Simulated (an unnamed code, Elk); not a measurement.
## Ca: levels along high-symmetry lines

```xyz
2
Lattice="3.9800 0.0000 0.0000 -1.9900 3.4468 0.0000 0.0000 0.0000 6.5200" Properties=species:S:1:pos:R:3 pbc="T T T"
Ca    0.0000    2.2979    1.6300
Ca    1.9900    1.1489    4.8900
```

Atoms are numbered in the order listed.

Conventional cell: a = 3.980 Å, b = 3.980 Å, c = 6.520 Å, α = 90.00°, β = 90.00°, γ = 120.00°. Ca (atom 1) has 12 Ca at 3.98 to 3.99 Å as nearest neighbours.

The cell is a measured one (Crystallography Open Database entry 9008489); the temperature and pressure of the measurement aren't taken into account, and nothing was relaxed. It was measured hot, at 723 K.

Method: DFT, PBE, all-electron APW+lo, Dirac cores, scalar-relativistic bands in Elk 11.2.3 with local patches.

Numerical set-up: a Γ-centred 10×10×5 k mesh, Fermi–Dirac smearing of 0.0816 eV, R·Kmax = 8 on the mean sphere radius, lmax = 10, no spin polarisation; local orbitals for empty d or f shells were added to the species files; the unnamed code's LAPW agrees with Elk's plain run of this crystal in finding no gap (where the two part, Elk's levels and gaps are left out).

Points in fractions of the reciprocal vectors of this cell: Γ (0, 0, 0), M (0.5, 0, 0), K (0.333, 0.333, 0), A (0, 0, 0.5), L (0.5, 0, 0.5), H (0.333, 0.333, 0.5). The path runs Γ–M–K–Γ–A–L–H–A–L. Energies are in eV from the Fermi level; (×n) counts levels within 4 meV of each other, which need not be degenerate by symmetry.

(1) List the levels at M between -8 and 6 eV.

(2) List the levels at Γ between -8 and 6 eV.

(3) List the levels at K between -8 and 6 eV.

(4) What is the band gap?

Answers

(1) -1.12, -0.71, 0.24, 0.39, 1.31, 1.83, 2.13, 3.85, 3.90 (×2), 3.96, 4.11, 4.78, 5.35, 5.70, 5.72.

(2) -3.97, -1.03, -0.26, 2.18, 2.20 (×2), 2.49 (×2), 2.86 (×2), 3.68 (×2), 4.78.

(3) -0.27 (×2), -0.20, 0.59, 1.38 (×2), 2.02, 3.51 (×2), 3.67, 3.84 (×2), 4.44.

(4) None at this level of theory (metallic, semimetallic, or a small gap that the functional closes).

Wall-clock, with 2 atoms in the input: unnamed code, 10 s on one thread (processor not recorded). Time covers all that its run computed. Some hosts were shared with other jobs. The unnamed code was a development build.
